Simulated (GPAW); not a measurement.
Input of a GPAW 26.7.0 run:

File run.py:

```python
from ase import Atoms
from ase.filters import FrechetCellFilter
from ase.io import write
from ase.optimize import BFGS
from ase.units import GPa
from gpaw import GPAW, PW

atoms = Atoms(['Hg', 'Se'],
              cell=[[0.0, 3.039, 3.039],
                    [3.039, 0.0, 3.039],
                    [3.039, 3.039, 0.0]],
              scaled_positions=[[0.0, 0.0, 0.0],
                                [0.75, 0.75, 0.75]],
              pbc=True)

calc = GPAW(mode=PW(600),
            xc='PBE',
            kpts={'size': (8, 8, 8), 'gamma': True},
            occupations={'name': 'fermi-dirac', 'width': 0.05},
            nbands=18,
            convergence={'density': 1e-05, 'forces': 0.0001},
            maxiter=150,
            txt='gpaw.txt')
atoms.calc = calc
opt = BFGS(FrechetCellFilter(atoms, scalar_pressure=2 * GPa), trajectory='relax.traj', logfile='-')
done = opt.run(fmax=0.01, steps=60)
calc.write('gs.gpw')
write('result.traj', atoms)
print('Converged:', done)
print('Cell:', atoms.cell.cellpar().round(4))
print('Volume:', round(atoms.get_volume(), 4))
print(atoms.get_scaled_positions().round(5))
```

Potentials or basis: GPAW PAW data sets (gpaw-data 1.2.1), pw.

Run with:

```bash
$ OMP_NUM_THREADS=1 python run.py
```

(1) Predict the relaxed cell.

(2) Predict the space group after relaxing (to 0.05 Å).

Answers

(1) a = 4.372 Å, b = 4.372 Å, c = 4.372 Å, α = 60.00°, β = 60.00°, γ = 60.00°.

(2) F-43m (No. 216).

Caveat: the real-space grid changes only in steps as the cell moves.

The PBE cell relaxation behind this (2 atoms in its input) took 53 s (wall time) on one thread of Arm Neoverse V2. The host was shared with other jobs.
